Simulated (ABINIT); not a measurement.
# TaN (Fm-3m) in ABINIT: further runs

One crystal, TaN, is run at these levels: PBE; tasks: band structure.

All numbers are computed with ABINIT 10.8.3 (patched build); they aren't measurements. Logs are shortened: lines on timing, memory, paths and dates and some standing lists are left out, and cuts for length are marked. The log counts tension as positive stress, the text compression.

## (1) Starting point

The structure is cubic, space group Fm-3m (No. 225). The conventional cell has a = 4.423 Å, b = 4.423 Å, c = 4.423 Å, α = 90.00°, β = 90.00°, γ = 90.00°. Ta (site symmetry m-3m) is surrounded by 6 N at 2.21 Å. N (site symmetry m-3m) has 6 Ta at 2.21 Å as nearest neighbours.

The cell comes from a database or a generator and needn't be the stable form of this composition.

## (2) Band structure, PBE

run.abi

```
# Datasets: ground state, then fixed potential
ndtset 2

# Pseudopotentials
pp_dirpath "./"
pseudos "Ta.GGA_PBE-JTH.xml, N.GGA_PBE-JTH.xml"

# Structure
acell 5.9097083415 5.9097083415 5.9097083415
rprim
     0.0000000000     0.7071067812     0.7071067812
     0.7071067812     0.0000000000     0.7071067812
     0.7071067812     0.7071067812     0.0000000000
ntypat 2
znucl 73 7
natom 2
typat 1 2
xred
     0.5000000000     0.5000000000     0.5000000000
     0.0000000000     0.0000000000     0.0000000000

# Plane-wave basis
ecut 26.0
pawecutdg 48.0
pawxcdev 0

# Exchange and correlation
ixc 11

# Bands and occupations
occopt 3
tsmear 0.00183747

# SCF cycle
nstep 100

# Output
iomode 3
prtwf 0
prteig 0
prtebands 0
enunit 1
prtden1 1

# Dataset 1
kptopt1 1
ngkpt1 10 10 10
nshiftk1 1
shiftk1 0.0 0.0 0.0
nband1 13
tolvrs1 1.0e-9

# Dataset 2: bands along G-X-W-K-G-L-U-W-L-K
iscf2 -2
getden2 1
nband2 19
nbdbuf2 4
tolwfr2 1.0e-11
kptopt2 -9
ndivsm2 6
prteig2 1
prtvol2 -3
kptbounds2
     0.0000000000     0.0000000000     0.0000000000
     0.5000000000     0.0000000000     0.5000000000
     0.5000000000     0.2500000000     0.7500000000
     0.3750000000     0.3750000000     0.7500000000
     0.0000000000     0.0000000000     0.0000000000
     0.5000000000     0.5000000000     0.5000000000
     0.6250000000     0.2500000000     0.6250000000
     0.5000000000     0.2500000000     0.7500000000
     0.5000000000     0.5000000000     0.5000000000
     0.3750000000     0.3750000000     0.7500000000
```

Potentials or basis: JTH PAW PBE v2.0.

Started as:

```console
$ abinit run.abi > log 2>&1
```

run.abo:

```text
.Version 10.8.3 of ABINIT
 DATASET    1 : space group Fm -3 m (#225); Bravais cF (face-center cubic)
================================================================================
 Values of the parameters that define the memory need for DATASET  1.
     intxc =       0    ionmov =       0      iscf =      17    lmnmax =      18
     lnmax =       6     mgfft =      30  mpssoang =       3    mqgrid =    3001
     natom =       2  nloc_mem =       2    nspden =       1   nspinor =       1
    nsppol =       1      nsym =      48    n1xccc =       1    ntypat =       2
    occopt =       3   xclevel =       2
       mpw =         938          nfft =       27000          nkpt =          47
 PAW method is used; the additional fine FFT grid is defined by:
   mgfftf=        40    nfftf =     64000
================================================================================
================================================================================

 DATASET    2 : space group Fm -3 m (#225); Bravais cF (face-center cubic)
================================================================================
 Values of the parameters that define the memory need for DATASET  2.
     intxc =       0    ionmov =       0      iscf =      -2    lmnmax =      18
     lnmax =       6     mgfft =      30  mpssoang =       3    mqgrid =    3001
     natom =       2  nloc_mem =       2    nspden =       1   nspinor =       1
    nsppol =       1      nsym =      48    n1xccc =       1    ntypat =       2
    occopt =       3   xclevel =       2
       mpw =         942          nfft =       27000          nkpt =         103
 PAW method is used; the additional fine FFT grid is defined by:
   mgfftf=        40    nfftf =     64000
================================================================================
================================================================================

--------------------------------------------------------------------------------
------------- Echo of variables that govern the present computation ------------
--------------------------------------------------------------------------------
 -outvars: echo values of preprocessed input variables --------
            acell      5.9097083415E+00  5.9097083415E+00  5.9097083415E+00 Bohr
              amu      1.80947900E+02  1.40067400E+01
             ecut      2.60000000E+01 Hartree
           enunit           1
           getden1          0
           getden2          1
             iscf1         17
             iscf2         -2
              ixc          11
           jdtset        1    2
           kptopt1          1
           kptopt2         -9
         kptrlatt       10    0    0      0   10    0      0    0   10
          kptrlen1     5.90970834E+01
          kptrlen2     3.00000000E+01
            natom           2
            nband1         13
            nband2         19
           nbdbuf1          0
           nbdbuf2          4
[... 1147 lines left out ...]
 Integrated electronic density in atomic spheres:
 ------------------------------------------------
 Atom  Sphere_radius  Integrated_density
    1        2.41973         10.70341523
    2        1.20497          2.54416895

================================================================================

 ----iterations are completed or convergence reached----

 Mean square residual over all n,k,spin=   52.233E-13; max=  99.888E-13
 reduced coordinates (array xred) for    2 atoms
       0.500000000000      0.500000000000      0.500000000000
       0.000000000000      0.000000000000      0.000000000000

 cartesian coordinates (angstrom) at end:
    1      2.21132299855433     2.21132299855433     2.21132299855433
    2      0.00000000000000     0.00000000000000     0.00000000000000
 length scales=  5.909708341500  5.909708341500  5.909708341500 bohr
              =  3.127282975284  3.127282975284  3.127282975284 angstroms
 Eigenvalues (   eV  ) for nkpt= 103  k points:
 kpt#   1, nband= 19, wtk=  1.00000, kpt=  0.0000  0.0000  0.0000 (reduced coord)
 -63.48640  -29.69951  -29.69951  -29.69951  -12.58517    2.34518    2.34518    2.34518
   4.05728    4.05728    4.05728    6.18041    6.18041    7.49304   15.47786   29.86980
  29.86982   29.87004   32.11701
 kpt#   2, nband= 19, wtk=  1.00000, kpt=  0.0294  0.0000  0.0294 (reduced coord)
 -63.48581  -29.70642  -29.70180  -29.70180  -12.55823    2.10940    2.27553    2.27553
   4.01396    4.17046    4.17046    6.19462    6.38302    7.59172   15.56434   29.41470
  29.41471   29.88503   31.75872
 kpt#   3, nband= 19, wtk=  1.00000, kpt=  0.0588  0.0000  0.0588 (reduced coord)
 -63.48409  -29.72690  -29.70860  -29.70860  -12.47923    1.54427    2.10968    2.10968
   3.88856    4.46562    4.46562    6.23697    6.76918    7.96551   15.81880   28.51086
  28.51086   29.93051   30.80059
 kpt#   4, nband= 19, wtk=  1.00000, kpt=  0.0882  0.0000  0.0882 (reduced coord)
 -63.48128  -29.75982  -29.71964  -29.71964  -12.35330    0.85633    1.91421    1.91421
   3.69335    4.87274    4.87274    6.30666    7.06101    8.68159   16.22756   27.50959
  27.50959   29.50029   30.00678
 kpt#   5, nband= 19, wtk=  1.00000, kpt=  0.1176  0.0000  0.1176 (reduced coord)
[... 381 lines left out ...]
   5.19582    8.01160    8.16735   10.80345   12.17195   14.77507   15.90967   18.62886
  20.82272   26.87598   26.95518
 kpt# 101, nband= 19, wtk=  1.00000, kpt=  0.4000  0.4000  0.7000 (reduced coord)
 -63.42193  -30.28541  -30.11644  -29.87239  -10.54838   -2.11411   -0.71157   -0.35222
   4.74931    8.17337    8.29005   10.60201   11.82123   14.81497   16.18047   18.44819
  21.38945   26.19815   26.72423
 kpt# 102, nband= 19, wtk=  1.00000, kpt=  0.3875  0.3875  0.7250 (reduced coord)
 -63.42043  -30.25752  -30.15217  -29.88754  -10.66726   -1.77540   -0.66262   -0.16167
   4.32459    8.35560    8.44185   10.50381   11.43870   14.59579   16.40435   18.49371
  21.83465   25.71978   26.56925
 kpt# 103, nband= 19, wtk=  1.00000, kpt=  0.3750  0.3750  0.7500 (reduced coord)
 -63.41954  -30.26356  -30.14561  -29.90047  -10.76867   -1.48085   -0.63716    0.02619
   3.93080    8.53096    8.61344   10.54193   11.02772   14.29034   16.30149   18.89747
  22.02458   25.60337   26.46231

== END DATASET(S) ==============================================================
================================================================================

 -outvars: echo values of variables after computation  --------
            acell      5.9097083415E+00  5.9097083415E+00  5.9097083415E+00 Bohr
           etotal1    -6.9063402926E+01
            fcart1    -0.0000000000E+00 -0.0000000000E+00 -0.0000000000E+00
                      -0.0000000000E+00 -0.0000000000E+00 -0.0000000000E+00
            rprim      0.0000000000E+00  7.0710678120E-01  7.0710678120E-01
                       7.0710678120E-01  0.0000000000E+00  7.0710678120E-01
                       7.0710678120E-01  7.0710678120E-01  0.0000000000E+00
           strten1     5.3093695647E-05  5.3093695647E-05  5.3093695647E-05
                       0.0000000000E+00  0.0000000000E+00  0.0000000000E+00
           xangst      2.2113229986E+00  2.2113229986E+00  2.2113229986E+00
                       0.0000000000E+00  0.0000000000E+00  0.0000000000E+00
             xred      5.0000000000E-01  5.0000000000E-01  5.0000000000E-01
                       0.0000000000E+00  0.0000000000E+00  0.0000000000E+00
 Calculation completed.
```

Wall time 83 s (1 thread of Intel Xeon Platinum 8259CL at 2.50GHz (Skylake/Cascade Lake), shared host); peak memory 0.13 GiB.

Results:

```yaml
Free_energy: -1879.3109 eV
Pressure: -1.6 GPa
Band_gap_on_the_k_mesh: none (metal or under the smearing width)
Valence_electrons_inside_the_program's_atomic_spheres: Ta 10.70; N 2.54
```

Levels at the corners of the path, in eV from the Fermi level:
```tsv
point	band 5	band 6	band 7	band 8	band 9	band 10	band 11	band 12	band 13	band 14
Γ	-18.73	-3.80	-3.80	-3.80	-2.09	-2.09	-2.09	0.03	0.03	1.35
X	-17.49	-6.64	-5.38	-4.62	-4.62	2.04	3.42	3.42	4.33	6.59
W	-16.86	-7.37	-6.75	-6.75	-0.21	-0.21	3.44	3.90	4.38	9.67
K	-16.91	-7.63	-6.78	-6.12	-2.21	2.39	2.47	4.40	4.88	8.14
Γ	-18.73	-3.80	-3.80	-3.80	-2.09	-2.09	-2.09	0.03	0.03	1.35
L	-15.84	-10.26	-7.47	-7.47	1.82	1.82	1.92	3.72	7.33	7.33
U	-16.91	-7.63	-6.78	-6.12	-2.21	2.39	2.47	4.40	4.88	8.14
W	-16.86	-7.37	-6.75	-6.75	-0.21	-0.21	3.44	3.90	4.38	9.67
L	-15.84	-10.26	-7.47	-7.47	1.82	1.82	1.92	3.72	7.33	7.33
K	-16.91	-7.63	-6.78	-6.12	-2.21	2.39	2.47	4.40	4.88	8.14
```

Caveat: spin-orbit coupling is left out, which moves the levels of the heavy elements.

[end of part 1 of 2]
